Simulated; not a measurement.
# Two states of FeAgO$_{2}$

```
Fe O Ag
1.0
     3.01846    0.00000    0.00000
    -1.50923    2.61407    0.00000
     0.00000    0.00000   12.31124
Fe O Ag
2 4 2
Direct
  0.00000 0.00000 0.00000
  0.00000 0.00000 0.50000
  0.33330 0.66670 0.08330
  0.66660 0.33330 0.58330
  0.33330 0.66670 0.41670
  0.66670 0.33340 0.91670
  0.33330 0.66670 0.25000
  0.66660 0.33330 0.75000
```

The numbers come from plane-wave PAW DFT: PBE, 420 eV, 9×9×2 Γ-centred k points, fermi-dirac occupations (width 0.1 eV). Nothing was relaxed.

State A: Fe1 up, Fe2 up (collinear spin). State B: Fe1 up, Fe2 down (collinear spin).

**Question.** Which state is lower, and how do they differ?

**Answer.** State B is lower by 5.1 meV an atom at zero smearing; in free energy at this smearing B lies -3.9 meV an atom from A. So small a gap isn't resolved on this mesh where a state is a metal.

```json
{"state": "A", "free energy (meV/atom)": "3.9", "largest moment in a small sphere (μB)": "3.42", "net moment (μB/cell)": "8.54", "gap on mesh (eV)": "metal", "pressure (GPa)": "5.4", "largest force (eV/Å)": "0.11"}
{"state": "B", "free energy (meV/atom)": "0.0", "largest moment in a small sphere (μB)": "3.44", "net moment (μB/cell)": "0.00", "gap on mesh (eV)": "metal", "pressure (GPa)": "5.4", "largest force (eV/Å)": "0.11"}
```

Origin: a database entry at a rescaled volume. Caveats: semilocal functionals often miss the gap of such magnets.

Run times: of two timed runs behind this (inputs of 8 atoms), the shorter took 2.1 min of wall time and the longer 2.2 min, on one thread (processor not recorded). The program was a development build.
